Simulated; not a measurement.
## Levels of theory for Cs2O2 (Immm)

All numbers come from an electronic-structure code. (Simulation; no magnetic order is allowed.)

Cs2O2 (Immm) from a database structure, relaxed with r2SCAN. It is orthorhombic, Immm (No. 71); a = 4.316 Å, b = 6.456 Å, c = 7.548 Å in the conventional setting, 26.29 Å³ an atom. Cs has 6 O at 2.94–3.13 Å; O has 1 O at 1.50 Å and 6 Cs at 2.94–3.13 Å.

Relaxed lattice by functional, symmetry kept:

| functional | k mesh | a (Å) | b (Å) | c (Å) | volume (Å³/atom) |
| --- | --- | --- | --- | --- | --- |
| PBE | 6×6×6 | 4.377 | 6.590 | 7.644 | 27.56 |
| r2SCAN | 6×6×6 | 4.316 | 6.456 | 7.548 | 26.29 |
| PBEsol | 6×6×6 | 4.273 | 6.364 | 7.440 | 25.29 |

Gaps on the r2SCAN cell, each the least over its mesh and the special points:

| level | k mesh | gap (eV) | kind | edges | least direct gap (eV) | rough cost |
| --- | --- | --- | --- | --- | --- | --- |
| LDA | 8×8×8 | 1.51 | indirect | Γ → Γ–Y₀ (0.23) | 1.58 | 14 core-seconds |
| PBE | 8×8×8 | 1.75 | indirect | Γ → Γ–Y₀ (0.20) | 1.82 | 16 core-seconds |
| PBE+SOC | 8×8×8 | 1.75 | indirect | Γ → Γ–Y₀ (0.23) | 1.82 | 100 core-seconds |
| r2SCAN | 8×8×8 | 2.13 | indirect | Γ → Γ–Y₀ (0.23) | 2.21 | 30 core-seconds |
| G0W0@PBE (313 empty bands, 120 eV, 4×4×4) | 4×4×4 | 3.00 | – | Γ (mesh) | – | 9 core-minutes |

PBE: smearing of 0.02 eV; the others have fixed occupations.
Wave cutoffs: 420 eV, 500 eV (r2SCAN).
Points off the special ones are mesh points or PBE's searched band edges, reused at the other levels.
The G0W0 gap is PBE's gap over the path plus the quasiparticle shift read on the mesh. No extrapolation in bands, cutoff or mesh was made for G0W0.
Costs come from shared machines and give only the order; PBE's includes the band path. The runs had 2 threads of Arm Neoverse V2 (shared host).

The r2SCAN gap is indirect, 2.13 eV (Γ to Γ–Y₀ (0.23 of the way from Γ)), below the direct gap of 2.21 eV at Γ–Y₀ (0.20 of the way from Γ). Spin-orbit coupling changes the PBE gap by 0.00 eV, to 1.75 eV.

Taking G0W0@PBE (313 empty bands, 120 eV, 4×4×4), 3.00 eV, as the yardstick (a computed one, not at the basis limit), r2SCAN comes nearest, -0.87 eV off; G0W0 itself took about 17 times r2SCAN's cost. The others: PBE -1.25, LDA -1.49 eV. The yardstick's own error is a tenth of an eV or more. For gaps to 0.1 eV, spin-orbit coupling (up to 0.01 eV here) can be left out. Among these functionals the gap stays indirect. G0W0's edges on its mesh differ in kind.

On the PBEsol cell (a = 4.273 Å, b = 6.364 Å, c = 7.440 Å), with PBEsol: The zone-centre optical frequencies run from 68 to 835 cm⁻¹, none imaginary (the rest of the zone wasn't tested). The long-range field leaves the highest mode where it is. The clamped-ion dielectric constant comes out as 3.27, 3.33 and 3.28 along x, y and z. With the ions relaxed, ε⁰ is 7.6, 8.6 and 7.5 along x, y and z. Born charges, averaged over directions: Cs +1.35, O -1.35 e.

Only the levels marked +SOC include spin-orbit coupling.
